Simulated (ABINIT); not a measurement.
The system is MoPt.

```
CELL_PARAMETERS angstrom
2.82147 0.00000 0.00000
-1.41074 2.44347 0.00000
0.00000 0.00000 4.52709
ATOMIC_POSITIONS crystal
Pt 0.33333 0.66667 0.50000
Mo 0.66667 0.33333 0.00000
```

The cell comes from a database or a generator and needn't be the stable form of this composition.

```yaml
Program: ABINIT 10.8.3 (patched build)
Task: relaxation of cell and atoms
Functional: PBE
Dispersion: D3(BJ)
Potentials_or_basis: JTH PAW PBE v2.0
Cutoff: 435 eV
k_mesh: 11 × 11 × 6
Occupations: fermi-dirac, width 0.05 eV
Spin: no spin polarisation
```

At the start: pressure -9.3 GPa; volume 15.61 Å³/atom.

Question: How do energy, volume and symmetry change on relaxing?

Answer: Over 5 steps the energy falls by 16.4 meV/atom and the volume is 15.07 Å³/atom (-3.4 %); space group P-6m2 (No. 187, to 0.05 Å).

The path:
```csv
step,energy change (eV),largest force (eV/Å),pressure (GPa),volume (Å³)
1,0.0000,0.0000,-9.28,31.21
2,-0.0258,0.0000,-4.32,30.61
3,-0.0316,0.0000,0.26,30.11
4,-0.0326,0.0000,0.05,30.13
5,-0.0328,0.0000,-0.10,30.15
```

Final structure:
```cif
data_structure
_symmetry_space_group_name_H-M 'P 1'
_symmetry_Int_Tables_number 1
_cell_length_a 2.7842
_cell_length_b 2.7842
_cell_length_c 4.4904
_cell_angle_alpha 90.000
_cell_angle_beta 90.000
_cell_angle_gamma 120.000
_cell_volume 30.15
loop_
_atom_site_label
_atom_site_type_symbol
_atom_site_fract_x
_atom_site_fract_y
_atom_site_fract_z
_atom_site_occupancy
Pt1 Pt 0.33333 0.66667 0.50000 1
Mo1 Mo 0.66667 0.33333 0.00000 1
```

Caveat: the log and the count of SCF iterations are those of the last ABINIT call alone; pairwise dispersion overbinds metals, which lowers pressure and volume.

Run time: the PBE+D3(BJ) cell relaxation behind this (2 atoms in its input) needed 2.8 min on one thread of Arm Neoverse V1. The host was shared with other jobs.
